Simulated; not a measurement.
# Nb2O5 (C2/m): settings compared

Aim: see how the results for Nb2O5 move with the level of theory and the settings. Levels: BLYP, PBE. Tasks: relaxation of cell and atoms, single point.

Everything below comes from runs of the program. Logs are shortened: lines on timing, memory, paths and dates and some standing lists are left out, and cuts for length are marked.

## Step 1: The structure

Symmetry: C2/m, No. 12, monoclinic system. The conventional cell has a = 13.007 Å, b = 3.859 Å, c = 4.019 Å, α = 90.00°, β = 90.84°, γ = 90.00°. Around Nb (site symmetry m) lie 4 O at 1.80 to 2.01 Å. O (site symmetry m) has 3 Nb at 2.01 to 2.21 Å as nearest neighbours. O (site symmetry 2/m) is surrounded by 2 Nb at 1.92 Å. O (site symmetry m) is surrounded by 1 Nb at 1.80 Å.

The cell comes from a database or a generator and needn't be the stable form of this composition.

## Step 2: Relaxation of cell and atoms, BLYP

Contents of input.yaml:

```yaml
crystal:
  lattice:
    - [6.50374274, -1.9294121456, 0.0]
    - [6.50374274, 1.9294121456, 0.0]
    - [-0.0588419204, 0.0, 4.0181868313]
  atoms:
    - { symbol: Nb, position: [0.14652102, 0.14652102, 0.06806072] }
    - { symbol: Nb, position: [0.85347898, 0.85347898, 0.93193928] }
    - { symbol: O, position: [0.31489838, 0.31489838, 0.99456797] }
    - { symbol: O, position: [0.68510162, 0.68510162, 0.00543203] }
    - { symbol: O, position: [0.0, 0.0, 0.0] }
    - { symbol: O, position: [0.149038, 0.149038, 0.51562655] }
    - { symbol: O, position: [0.850962, 0.850962, 0.48437345] }
hamiltonian:
  xc: blyp
  pseudopotentials: { kind: paw }
kpoints:
  mp_grid: { grid: [7, 7, 7] }
scf:
  occupations: { method: fermi_dirac, width: 0.05 }
output:
  forces: true
  stress: true
  eigenvalues: true
relax:
  f_tol: 0.01
  max_steps: 40
  cell: { stress_tol: 0.05 }
```

Potentials or basis: built-in PAW.

Launch:

```console
$ dft run input.yaml --threads 4 --pin off --max-ram 11264MiB --backend cpu --events-out ev --progress --plain --runs-dir out
```

Output:

```text
Warning: RAYON_NUM_THREADS=4 ignored (pool sized by the plan → 4); use --threads N
Engine: dft, aarch64-unknown-linux-gnu
Pseudopotentials: kind: paw
Pseudopotential: Nb, paw, valence charge 13, recommended cutoff 420 eV (normal), Nb.paw
Pseudopotential: O, paw, valence charge 6, recommended cutoff 420 eV (normal), O.paw
Functional definition: BLYP
  parameter beta = 0.0042
  parameter a = 0.04918
  parameter b = 0.132
  parameter c = 0.2533
  parameter d = 0.349
  exchange = b88_x(beta = beta)
  correlation = lyp_c(a = a, b = b, c = c, d = d)
Crystal: 7 atoms, lattice volume = 100.844 Å³
Basis set: ecut = 420 eV, 1981 PW (Γ), exchange–correlation on 96×96×54 points (8 copies of the dense FFT grid, shifted against one another)
Bands: 35, of which v1, the nominal top of the filled ones, is band 28 counted from 1 (27 counted from 0)
Symmetry: 4 space group operations
Space group: C2/m (ITA 12), of the structure as read, at distance tolerance 4.7e-5 Å
k-points: 100 of 343
Non-local potential: Nb, projectors of the file, l = 0: 3, l = 1: 2, l = 2: 2, l = 3: 1
Non-local potential: O, projectors of the file, l = 0: 2, l = 1: 2, l = 2: 1
PAW form: soft (Blöchl's): semilocal exchange-correlation on the pseudo side does not see the compensation charge
PAW frozen core: Nb, regenerated for the run's functional, and the local potential with it (the file was generated under x = pbe(κ = 0.804, μ = 0.2195149727645171), c = pbe(β = 0.06672455060314922))
PAW frozen core: O, regenerated for the run's functional, and the local potential with it (the file was generated under x = pbe(κ = 0.804, μ = 0.2195149727645171), c = pbe(β = 0.06672455060314922))
PAW one-centre angular grid: Nb, 590 points (default); XC on 64 Gauss nodes
PAW one-centre angular grid: O, 110 points (default); XC on 64 Gauss nodes
Initial density: superposition of atomic densities (neutral atoms: chi_scale 0, normalization atom), corrected by the library's trained network
Initial wavefunctions: pseudopotential atomic-orbital guess
Functional: x = b88, c = lyp
SCF iter   1: F=—  HF=-11984.549258 eV  |F-HF|=—  |Δ(HF+E_count)|=         —  Δρ=1.90e-2  dr2=2.70e-1  ethr=1.77e-3  ⟨swp⟩=6.1  Hψ=14150  notcnv=0
preconditioner: auto → Resta (q_TF=auto, 2.474 Å⁻¹)  ε∞=5.9  [insulator: Δε(μ)=2.514 eV  Ē_g=10.589 eV  σ=0.050 eV  W_gap=1.00  n_scr=28 (ndim 8)  ℏωp=23.4 eV  f_vac=0.167  D(μ)=0.00/eV (n_scr^D=0)  ε∞_Penn≈5.9]
[... 120 lines left out ...]
SCF converged after 7 iterations
Free energy (F): -11984.515202 eV
Harris-Foulkes:  -11984.515202 eV  (|F-HF|=2.73e-10)
Internal energy: -11984.515202 eV  (E = F + TS)
E sigma→0 (E₀):  -11984.515202 eV
Fermi energy:    7.192001 eV
--- Per-component energies (eV) ---
  E_band       = -497.120530
  E_kinetic    = 1656.590811
  E_local      = -4797.076711  (includes V_loc(G=0)·N_el)
  E_nonlocal   = 473.455658
  E_hartree    = 1720.719050
  E_xc         = -708.777890
  E_vxc        = -879.746843  (∫ρ·V_xc dr)
  E_paw        = -6979.906605  (= ΣΔE_a)
  E_vpaw       = -391.794022  (= ΣTr[D̂ρ^β])
  E_aug_tail   = 0.012479  (compensation charges beyond the density's cutoff)
  E_ewald      = -3349.719372
  E_core_change = 0.187379  (= ΣΔE_core)
  E_smearing   = -0.000000  (= −TS)
  E_closure    = 0.000000  (closes the sum)
  Σ components = -11984.515202   (vs F -11984.515202, Δ=0.00e0)
--- Forces (eV/Å), atoms counted from 1 ---
  atom   1  Nb     0.00510970     0.00000000    -0.00205075
  atom   2  Nb    -0.00510970    -0.00000000     0.00205075
  atom   3  O     -0.00003355    -0.00000000    -0.00082337
  atom   4  O      0.00003355     0.00000000     0.00082337
  atom   5  O      0.00000000     0.00000000     0.00000000
  atom   6  O     -0.00105243    -0.00000000     0.00147792
  atom   7  O      0.00105243     0.00000000    -0.00147792
  max |Σ_I F_I| component: 2.17e-19 eV/Å
--- Stress (GPa, compression-positive) ---
       -0.001410       0.000000       0.002837
        0.000000      -0.037044      -0.000000
        0.002837      -0.000000       0.025408
  P = ⅓ Tr σ = -0.0043 GPa (-0.043 kbar)
--- Band table (eV; the first three rows and the last of 100) ---
  k-point 0: bands = ["-48.9153", "-48.8982", "-25.1850", "-25.0358", "-25.0254", "-24.9620", "-24.9183", "-24.9074", "-11.4776", "-10.9009", "-10.3590", "-10.2410", "-10.1946", "1.6980", "1.7308", "1.7551", "3.2934", "3.3457", "3.7885", "4.0244", "4.1453", "4.3245", "4.5727", "4.5942", "4.7944", "4.9527", "5.1081", "5.2009", "8.5207", "8.9016", "9.1162", "10.2934", "10.4592", "11.0736", "11.3680"]
  k-point 1: bands = ["-48.9151", "-48.8979", "-25.1842", "-25.0546", "-25.0434", "-24.9613", "-24.9181", "-24.9068", "-11.4590", "-10.8945", "-10.3505", "-10.1068", "-10.0379", "1.6562", "1.7369", "1.7451", "2.8740", "3.2883", "3.3377", "3.8386", "4.0412", "4.1524", "4.4280", "4.6200", "4.7261", "4.7777", "4.8840", "5.2041", "8.7821", "9.2210", "9.4500", "10.4381", "10.5470", "11.0856", "11.6791"]
  k-point 2: bands = ["-48.9144", "-48.8973", "-25.1826", "-25.0966", "-25.0834", "-24.9597", "-24.9173", "-24.9055", "-11.4257", "-10.8834", "-10.3424", "-9.7591", "-9.6601", "1.4876", "1.7205", "1.7327", "2.2266", "2.3512", "2.7291", "3.2509", "3.6812", "4.0307", "4.2196", "4.3050", "4.5139", "4.8162", "4.8402", "5.5361", "9.2354", "9.8980", "10.1504", "10.8314", "10.8588", "11.1379", "12.2602"]
  k-point 99: bands = ["-48.9108", "-48.8987", "-25.1335", "-25.1307", "-25.0705", "-25.0347", "-24.9723", "-24.9183", "-11.1340", "-10.8025", "-10.4065", "-9.4181", "-9.3404", "0.8938", "1.1463", "1.3981", "1.4738", "2.3446", "2.6034", "2.8437", "3.5279", "3.6021", "4.0330", "4.1815", "4.3141", "5.1300", "5.3038", "5.8159", "9.0849", "10.2346", "10.4926", "10.7820", "10.8882", "11.4049", "11.6243"]
--- Relaxed structure (8 steps of the walk, 8 accepted, 2 SCFs on fresh bases) ---
  F+E_penalty+E_count = -11984.51520202 eV   max|allowed force component| = 5.110e-3 eV/Å   (the final SCF, on the basis selected at the relaxed cell)
  cell:  # Å, volume = 102.9913 Å³
    - [6.558438350233011, -1.935110850213532, 0.016793518809671944]
    - [6.558438350233011, 1.935110850213532, 0.016793518809671944]
    - [-0.04896128643927657, 0.0, 4.057429190657514]
  atoms:
    - { symbol: Nb, position: [0.1455346881964619, 0.1455346881964619, 0.06573870979525191] }
    - { symbol: Nb, position: [0.8544653118035381, 0.8544653118035381, 0.9342612902047482] }
    - { symbol: O, position: [0.3154716982014762, 0.3154716982014762, 0.9964996065704322] }
    - { symbol: O, position: [0.6845283017985239, 0.6845283017985239, 0.003500393429568186] }
    - { symbol: O, position: [8.432865302738323e-20, 8.432865302738323e-20, 2.1585898675293474e-19] }
    - { symbol: O, position: [0.14679729897905844, 0.14679729897905844, 0.5064856725158886] }
    - { symbol: O, position: [0.8532027010209416, 0.8532027010209416, 0.4935143274841115] }
```

Run time: 56 s. Hardware: 4 threads of Arm Neoverse V2, shared host; peak memory 0.62 GiB.

What came out:

- Free energy: -11984.5152 eV
- Relaxed volume: 14.71 Å³/atom
- Relaxed cell: a = 6.838 Å, b = 6.838 Å, c = 4.058 Å, α = 90.52°, β = 90.52°, γ = 32.88°
- Space group after relaxing (to 0.05 Å): C2/m (No. 12)
- Energy gained by relaxing: 3.8 meV/atom
- Ionic steps: 10
- Pressure after relaxing: 0.0 GPa
- Largest force after relaxing: 0.006 eV/Å
- Band gap on the k mesh: 2.39 eV, indirect (least direct gap 2.87 eV)

Forces in eV/Å, atoms in the order of the input:
```
Nb   0.005  0.000 -0.002
Nb  -0.005  0.000  0.002
O    0.000  0.000 -0.001
O    0.000  0.000  0.001
O    0.000  0.000  0.000
O   -0.001  0.000  0.001
O    0.001  0.000 -0.001
```

Step by step:
```
step  energy change (eV)  largest force (eV/Å)  volume (Å³)
   1              0.0000                0.2489       100.84
   2             -0.0133                0.1892       102.86
   3             -0.0156                0.1125       102.68
   4             -0.0167                0.0432       102.63
   5             -0.0160                0.0179       102.90
   6             -0.0162                0.0131       102.87
   7             -0.0163                0.0050       102.84
   8             -0.0263                0.0055       102.84
   9             -0.0257                0.0056       102.99
  10             -0.0264                0.0055       102.99
```

Final structure:
```
CELL_PARAMETERS angstrom
6.55844 -1.93511 0.01679
6.55844 1.93511 0.01679
-0.04896 0.00000 4.05743
ATOMIC_POSITIONS crystal
Nb 0.14553 0.14553 0.06574
Nb 0.85447 0.85447 0.93426
O 0.31547 0.31547 0.99650
O 0.68453 0.68453 0.00350
O 0.00000 0.00000 0.00000
O 0.14680 0.14680 0.50649
O 0.85320 0.85320 0.49351
```

Levels at points of the mesh, in eV from the valence-band top:
```csv
k point,band 25,band 26,band 27,band 28,band 29,band 30,band 31,band 32
"(0.00, 0.00, 0.00)",-1.14,-0.98,-0.83,-0.74,2.58,2.97,3.18,4.36
```

Caveat: odd divisions of the mesh miss points on the zone boundary, where band edges often lie, so the gap on the mesh can be too wide; the plane-wave basis is chosen anew once the cell has moved, so the energies of steps on either side of that aren't comparable; the pressure holds a Pulay correction of +0.7 GPa for the finite cutoff; the PAW data sets come from PBE, with cores solved anew for the run's functional, which leaves a small shift of forces and pressure. BLYP gaps usually lie below the measured ones, often by a third to a half.

## Step 3: Single point, PBE

input.yaml, as its differences from that of step 2:

```diff
@@ -14,3 +14,3 @@
 hamiltonian:
-  xc: blyp
+  xc: pbe
   pseudopotentials: { kind: paw }
@@ -19,3 +19,3 @@
 scf:
-  occupations: { method: fermi_dirac, width: 0.05 }
+  occupations: { method: gaussian, width: 0.012 }
 output:
@@ -24,5 +24,5 @@
   eigenvalues: true
-relax:
-  f_tol: 0.01
-  max_steps: 40
-  cell: { stress_tol: 0.05 }
+  write_density: true
+  write_potential: true
+  elf: true
+  volumetric_format: npy
```

Potentials or basis: built-in PAW.

Launch:

```console
$ dft run input.yaml --threads 4 --pin off --max-ram 11264MiB --backend cpu --events-out ev --progress --plain --runs-dir out
```

Wall time 6.8 s (4 threads of Arm Neoverse V2, shared host); peak memory 0.58 GiB.

Results (log left out):

```yaml
Free_energy: -11948.0215 eV
Pressure: -2.1 GPa
Largest_force: 0.527 eV/Å
Band_gap_on_the_k_mesh: 2.27 eV, indirect (least direct gap 2.85 eV)
```

Forces on the atoms (eV/Å):
```
Nb  -0.079  0.000  0.326
Nb   0.079  0.000 -0.326
O    0.073  0.000 -0.044
O   -0.073  0.000  0.044
O    0.000  0.000  0.000
O   -0.062  0.000 -0.524
O    0.062  0.000  0.524
```

Stress tensor (GPa, compression positive):
```
-1.76  0.00  0.02
 0.00 -1.56  0.00
 0.02  0.00 -3.05
```

Levels at points of the mesh, in eV from the valence-band top:
```tsv
k point	band 26	band 27	band 28	band 29	band 30	band 31
(0.00, 0.00, 0.00)	-0.99	-0.85	-0.68	2.49	2.82	3.11
```

Caveat: odd divisions of the mesh miss points on the zone boundary, where band edges often lie, so the gap on the mesh can be too wide; the pressure holds a Pulay correction of +0.6 GPa for the finite cutoff. A k mesh can miss the band edges.
